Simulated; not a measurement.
TePd:

```
CELL_PARAMETERS angstrom
4.15210 0.00000 0.00000
-2.07605 3.59582 0.00000
0.00000 0.00000 5.67190
ATOMIC_POSITIONS crystal
Te 0.66667 0.33333 0.75000
Te 0.33333 0.66667 0.25000
Pd 0.00000 0.00000 0.50000
Pd 0.00000 0.00000 0.00000
```

| Quantity | Value |
| --- | --- |
| Program | unnamed code |
| Task | single point |
| Functional | PBE |
| Potentials or basis | all-electron LAPW, scalar-relativistic |
| Cutoff | 256 eV (chosen from the basis error) |
| Basis error allowed | 0.001 eV/atom |
| k mesh | 7 × 7 × 5 |
| Occupations | fermi-dirac, width 0.05 eV |
| Spin | no spin polarisation |

On this cell: pressure 4.6 GPa; largest force under 0.003 eV/Å; band gap on the k mesh none (metal or under the smearing width).

The same run follows on a disturbed copy (atoms moved at random, drawn with an rms of 0.05 Å):

```
CELL_PARAMETERS angstrom
4.15210 0.00000 0.00000
-2.07605 3.59582 0.00000
0.00000 0.00000 5.67190
ATOMIC_POSITIONS crystal
Te 0.66944 0.33727 0.74893
Te 0.33547 0.66746 0.24351
Pd 0.01528 0.01172 0.50876
Pd 0.98641 0.00465 0.00052
```

Task: What does the disturbed cell give?

Result: The energy (extrapolated to zero smearing) moves by +6.9 meV/atom; pressure 4.9 GPa; largest force 0.468 eV/Å; band gap on the k mesh none (metal or under the smearing width).

Forces on the atoms (eV/Å):
```
Te  -0.041  0.084  0.036
Te  -0.134  0.084  0.261
Pd  -0.064 -0.114 -0.449
Pd   0.239 -0.054  0.152
```

Stress tensor (GPa, compression positive):
```
 5.11  0.20  0.01
 0.20  4.97 -0.01
 0.01 -0.01  4.54
```

Timing: of two timed runs behind this (PBE single point; inputs of 4 atoms), the shorter took 9.2 s of wall time and the longer 73 s, on 2 threads of Intel Xeon 6975P-C (Granite Rapids). Launch command: `dft run input.yaml --threads 2 --pin off --max-ram 6144MiB --backend cpu --events-out ev --progress --plain --runs-dir out`. The hosts were shared with other jobs. The program was a development build.
